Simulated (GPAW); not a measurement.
Crystal: NbW.

```xyz
2
Lattice="1.6174 -2.2736 0.0000 1.6174 2.2736 0.0000 0.0000 0.0000 4.5985" Properties=species:S:1:pos:R:3 pbc="T T T"
W     1.6174    0.0000    2.2992
Nb    0.0000    0.0000    0.0000
```

The cell comes from a database or a generator and needn't be the stable form of this composition.

| Item | Value |
| --- | --- |
| Program | GPAW 26.7.0 |
| Task | single point |
| Functional | PBEsol |
| Potentials or basis | PAW data sets generated in the run's folder for this functional |
| Cutoff | 600 eV |
| Basis | pw |
| k mesh | 10 × 10 × 6 |
| Occupations | fermi-dirac, width 0.05 eV |
| Spin | no spin polarisation |

On this cell: pressure -7.4 GPa; largest force under 0.003 eV/Å; band gap on the k mesh none (metal or under the smearing width).

The same run follows on a disturbed copy (atoms moved at random, drawn with an rms of 0.05 Å):

```
W Nb
1.0
     1.61743   -2.27363    0.00000
     1.61743    2.27363    0.00000
     0.00000    0.00000    4.59849
W Nb
1 1
Direct
  0.49160 0.50511 0.50362
  0.99746 0.01451 0.00311
```

What changes?

The energy (extrapolated to zero smearing) moves by +1.2 meV/atom; pressure -7.4 GPa; largest force 0.187 eV/Å; band gap on the k mesh none (metal or under the smearing width).

Forces in eV/Å, atoms in the order of the input:
```
W    0.178  0.050 -0.025
Nb  -0.178 -0.050  0.025
```

Stress tensor (GPa, compression positive):
```
-7.63 -0.01  0.00
-0.01 -7.17  0.00
 0.00  0.00 -7.27
```

Of two timed runs behind this (PBEsol single point; inputs of 2 atoms), the shorter needed 46 s of wall time and the longer 1.8 min, on one thread of Arm Neoverse V2. The hosts were shared, so the times are rough.
